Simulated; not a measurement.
# NiPt under changes of volume

One of the cells (13.423 Å³/atom); the others are scaled copies at fixed shape and fractional positions:

```
Pt Ni
1.0
     1.35360    0.78150    4.22965
    -1.35360    0.78150    4.22965
     0.00000   -1.56300    4.22965
Pt Ni
1 1
Direct
  0.50000 0.50000 0.50000
  0.00000 0.00000 0.00000
```

The cell comes from a database or a generator and needn't be the stable form of this composition.

```yaml
Program: an electronic-structure code
Functional: r2SCAN
Potentials_or_basis: all-electron LAPW, scalar-relativistic
Cutoff: 289 eV (chosen from the basis error)
Basis_error_allowed: 0.001 eV/atom
k_mesh: 11 × 11 × 11
Occupations: fermi-dirac, width 0.05 eV
Spin: collinear spin, ferromagnetic start
Starting_moments: "[0.0, 1.0] μB"
```

```csv
volume (Å³/atom),energy over the lowest point (meV/atom),pressure (GPa),moment (μB per cell)
12.617,37.48,15.9,1.10
12.886,15.78,9.9,1.11
13.154,3.62,4.5,1.11
13.423,0.00,-0.3,1.12
13.691,3.97,-4.5,1.12
13.960,14.65,-8.2,1.13
14.228,?,?,?
```

Problem. What does the run at 14.228 Å³/atom give?

Solution. Energy over the lowest point 31.28 meV/atom; pressure -11.6 GPa; moment 1.13 μB per cell.

Worked out: A Birch-Murnaghan fit of order 3 (a polynomial in V^(-2/3)) to the other rows has its minimum at 13.41 Å³/atom with B0 = V·E''(V) = 227 GPa and B' = 4.8 at fixed shape and positions, which overstates the stiffness. It gives 31.32 meV/atom at 14.228 Å³/atom, against the run's 31.28, and -dE/dV = -11.6 GPa, against -11.6. A straight line through the other rows of the moment, of slope 0.0202 μB per Å³/atom, extrapolates to 1.13 μB, against the run's 1.13.

Energies are extrapolated to zero smearing.

Cost: 7 timed runs behind this (r2SCAN single point; inputs of 2 atoms) took 87 to 99 s of wall time each (median 96 s), on 2 threads of Arm Neoverse V2. Launch command: `dft run input.yaml --threads 2 --pin off --max-ram 6144MiB --backend cpu --events-out ev --progress --plain --runs-dir out`. The hosts were shared, so the times are rough. The program was a development build.
